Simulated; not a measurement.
Crystal: GeAs.

```
CELL_PARAMETERS angstrom
-1.78324 1.83983 3.12027
1.87348 -1.81089 3.15805
1.79711 1.82476 -3.10244
ATOMIC_POSITIONS crystal
As 0.41595 0.41595 0.00000
Ge 0.99805 0.99805 0.00000
```

The cell comes from a database or a generator and needn't be the stable form of this composition.

The cell isn't the ideal one: cell strained at random at fixed volume.

* Program: an electronic-structure code
* Task: relaxation of the atoms
* Functional: PBE-LDA
* Potentials or basis: all-electron LAPW, scalar-relativistic
* Basis error allowed: 0.001 eV/atom
* k mesh: 8 × 8 × 8
* Occupations: methfessel-paxton, width 0.01 eV
* Spin: collinear spin, random start
* Starting moments: [0.03, 0.0] μB

At the start: volume 21.11 Å³/atom.

Question: Where does the relaxation end?

Answer: Over 4 steps the energy falls by 6.7 meV/atom; space group P1 (No. 1, to 0.05 Å); moment 0.00 μB per cell.

Step by step:
```tsv
step	energy change (eV)	largest force (eV/Å)
1	0.0000	0.3833
2	-0.0130	0.0629
3	-0.0133	0.0141
4	-0.0133	0.0060
```

Final structure:
```cif
data_structure
_symmetry_space_group_name_H-M 'P 1'
_symmetry_Int_Tables_number 1
_cell_length_a 4.0375
_cell_length_b 4.0942
_cell_length_c 4.0230
_cell_angle_alpha 126.232
_cell_angle_beta 125.916
_cell_angle_gamma 78.904
_cell_volume 42.21
loop_
_atom_site_label
_atom_site_type_symbol
_atom_site_fract_x
_atom_site_fract_y
_atom_site_fract_z
_atom_site_occupancy
As1 As 0.40993 0.40895 0.99761 1
Ge1 Ge 0.00407 0.00505 0.00239 1
```

Caveat: the starting moments weren't kept.

The PBE-LDA relaxation behind this (2 atoms in its input) needed 6.9 min (wall time) on one thread of Intel Xeon 6975P-C (Granite Rapids), with a peak memory of 1.1 GiB. The command was `dft run input.yaml --threads 1 --pin off --max-ram 2560MiB --backend cpu --events-out ev --progress --plain --runs-dir out`. The host was shared, and the program was a development build.
